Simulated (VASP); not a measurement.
# FeAgO2: electric field gradients with PBEsol+U

FeAgO2:

```xyz
4
Lattice="1.5195 0.8773 6.1967 -1.5195 0.8773 6.1967 0.0000 -1.7546 6.1967" Properties=species:S:1:pos:R:3 pbc="T T T"
Fe    0.0000    0.0000    9.2950
Ag    0.0000    0.0000    0.0000
O     0.0000    0.0000    2.0672
O     0.0000    0.0000   16.5228
```

- Program: VASP 6.6.1
- Task: electric field gradients
- Functional: PBEsol
- Potentials or basis: VASP PAW PBE potentials, release 64 (Fe_sv, Ag_pv, O)
- Cutoff: 600 eV
- k mesh: 9 × 9 × 9
- Occupations: fermi-dirac, width 0.02 eV
- Spin: collinear spin, ferromagnetic start
- Starting moments: [5.0, 0.0, 0.0, 0.0] μB
- Hubbard terms: Fe d U = 4.0 eV
- Further INCAR settings: ALGO = Normal; EDIFF = 1e-07

* Pressure: -2.1 GPa
* Largest force: 0.044 eV/Å
* Band gap on the k mesh: 0.85 eV, indirect (least direct gap 1.13 eV)
* Net moment: 5.00 μB per cell
* Site moments: Fe +4.11; Ag +0.05; O +0.27 μB
* Valence electrons inside the program's atomic spheres: Fe 13.39; Ag 15.02; O 4.99

Forces in eV/Å, atoms in the order of the input:
```
Fe   0.000  0.000  0.000
Ag   0.000  0.000  0.000
O    0.000  0.000  0.044
O    0.000  0.000 -0.044
```

Stress tensor (GPa, compression positive):
```
-2.17  0.00  0.00
 0.00 -2.17  0.00
 0.00  0.00 -1.85
```

Levels at points of the mesh, in eV from the valence-band top:
Spin up:
| k point | band 23 | band 24 | band 25 | band 26 | band 27 | band 28 |
| --- | --- | --- | --- | --- | --- | --- |
| (0.00, 0.00, 0.00) | -2.21 | -0.27 | -0.27 | 1.34 | 5.55 | 6.99 |
Spin down:
```tsv
k point	band 18	band 19	band 20	band 21	band 22	band 23
(0.00, 0.00, 0.00)	-2.50	-1.66	-1.66	0.86	1.11	1.11
```

Electric field gradients, principal values (V/Å²):
```tsv
atom	Vxx	Vyy	Vzz
1 Fe	-14.951	-14.951	29.901
2 Ag	85.883	85.883	-171.766
3 O	-23.113	-23.113	46.225
4 O	-23.113	-23.113	46.225
```

Eigenvalues of the final occupation matrices:
```
    site  spin  trace               eigenvalues
site 1 d     1   4.66  0.92 0.92 0.92 0.95 0.95
site 1 d     2   0.57  0.04 0.06 0.06 0.21 0.21
```

Run time: 20 min on 1 thread of Intel(R) Xeon(R) Platinum 8488C (Sapphire Rapids) (shared host), peak memory 0.65 GiB.

Caveat: the PAW data sets were made with another functional, which shifts forces and pressure a little; an odd mesh through Γ misses points on the zone boundary, where band edges often lie; a cell with one magnetic atom can't hold antiferromagnetic order, which such compounds often take. The state reached can hang on the start; a lower one may exist.
